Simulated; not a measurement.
# MoPt2: what changed settings do

The reference input for the program (plane-wave DFT with PAW):

```yaml
crystal:
  lattice:
    - [-1.374, 1.9575, 4.119]
    - [1.374, -1.9575, 4.119]
    - [1.374, 1.9575, -4.119]
  atoms:
    - { symbol: Mo, position: [0.0, 0.0, 0.0] }
    - { symbol: Pt, position: [0.353, 0.353, 0.0] }
    - { symbol: Pt, position: [0.647, 0.647, 0.0] }
basis:
  ecutwfc: 420
kpoints:
  mp_grid: { grid: [6, 6, 6] }
hamiltonian:
  xc: pbe
scf:
  occupations: { method: gaussian, width: 0.1 }
output:
  forces: true
  stress: true
  eigenvalues: true
```

Command:

```bash
dft run input.yaml --threads 1 --pin off --max-ram 1331MiB --backend cpu --events-out ev --progress --plain --runs-dir out
```

The run converges in 6 SCF iterations on 46 irreducible k-points: pressure 21.20 GPa, largest force 5.171 eV/Å, no gap.

These settings were drawn at random to show what each does; none of the numbers is a converged property of the crystal. Each trial's input is given as a difference from the reference's; energies are extrapolated to zero smearing where there is one, and pressure is positive in compression.

**Question.** Trial 1:

```diff
 crystal:
   lattice:
-    - [-1.374, 1.9575, 4.119]
-    - [1.374, -1.9575, 4.119]
-    - [1.374, 1.9575, -4.119]
+    - [-0.677715078, 0.9655220271, 2.0316655068]
+    - [0.677715078, -0.9655220271, 2.0316655068]
+    - [0.677715078, 0.9655220271, -2.0316655068]
   atoms:
-    - { symbol: Mo, position: [0.0, 0.0, 0.0] }
-    - { symbol: Pt, position: [0.353, 0.353, 0.0] }
-    - { symbol: Pt, position: [0.647, 0.647, 0.0] }
+    - { symbol: Mo, position: [0.0, 0.0, 0.0], spin: 8.0 }
+    - { symbol: Pt, position: [0.353, 0.353, 0.0], spin: 8.0 }
+    - { symbol: Pt, position: [0.647, 0.647, 0.0], spin: -8.0 }
 kpoints:
-  mp_grid: { grid: [6, 6, 6] }
+  mp_grid: { grid: [2, 2, 2] }
 scf:
+  lower_state_search: "off"
+  max_iter: 52
 output:
+  populations: true
+magnetization:
+  spin_polarized: true
```

How does this run end?

**Answer.** The SCF settles after 15 iterations, but the program refuses the result:

```text
Error: refused after 15 iterations: one_centre_occupation = 4.47e0 (threshold 2.00e0); read on the Mo atom at site 0 (counted from 0), in its partial waves of l = 1. The loop had accepted its state. The figure is how many electrons the atom's PAW partial-wave expansion lays in one spin orbital inside its sphere …
```

Next try, with these keys changed back:

```diff
 crystal:
   lattice:
-    - [-0.677715078, 0.9655220271, 2.0316655068]
-    - [0.677715078, -0.9655220271, 2.0316655068]
-    - [0.677715078, 0.9655220271, -2.0316655068]
+    - [-1.374, 1.9575, 4.119]
+    - [1.374, -1.9575, 4.119]
+    - [1.374, 1.9575, -4.119]
```

The run converges in 29 SCF iterations on 5 irreducible k-points: energy 668 meV per atom above the reference, pressure 28.68 GPa, largest force 5.646 eV/Å, no gap, cell moment 0.00 μB. It warns that the starting moments were lost.

Timing: 3 timed runs behind this (inputs of 3 atoms; 1 unconverged or failed) lasted 4.1 to 12 s of wall time each, on one thread (processor not recorded). The program was a development build.
